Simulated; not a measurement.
## Convergence of YbAs

```
CELL_PARAMETERS angstrom
0.00000 2.84900 2.84900
2.84900 0.00000 2.84900
2.84900 2.84900 0.00000
ATOMIC_POSITIONS crystal
Yb 0.00000 0.00000 0.00000
As 0.50000 0.50000 0.50000
```

Atom numbers follow the list: Yb1, As2.

The cell is COD entry 9008770, as deposited and not checked against the literature; nothing was relaxed.

Where the f shell is localised, expect the real compound to differ from this run without U.

Spin–orbit coupling is left out, though it moves levels of the heavy atoms by tenths of an eV or more.

These are results of DFT, PBE, all-electron LAPW, scalar-relativistic, not measurements.

The runs use a Γ-centred 10×10×10 k mesh, Fermi–Dirac smearing of 0.05 eV, basis error target 1 meV/atom, no spin polarisation. One setting is then changed at a time.

```
basis error target (meV/atom)  free energy less the base's (meV/atom)  P (GPa)  cutoff chosen (eV)
                     1 (base)                                     0.0     3.67                 269
                            3                                     0.3     3.68                 238
                           10                                       ?     3.69                 205
                           30                                       ?     3.73                 177
                          0.1                                    -0.1     3.67                 339
```

Problem. What belongs in the row "10", column "free energy less the base's (meV/atom)"?

Solution. 1.4.

Problem. What belongs in the row "30", column "free energy less the base's (meV/atom)"?

Solution. 4.4.

Run times: 5 timed runs behind this (inputs of 2 atoms) took 7.9 to 24 s of wall time each (median 13 s), on one thread (processor not recorded). The program was a development build.
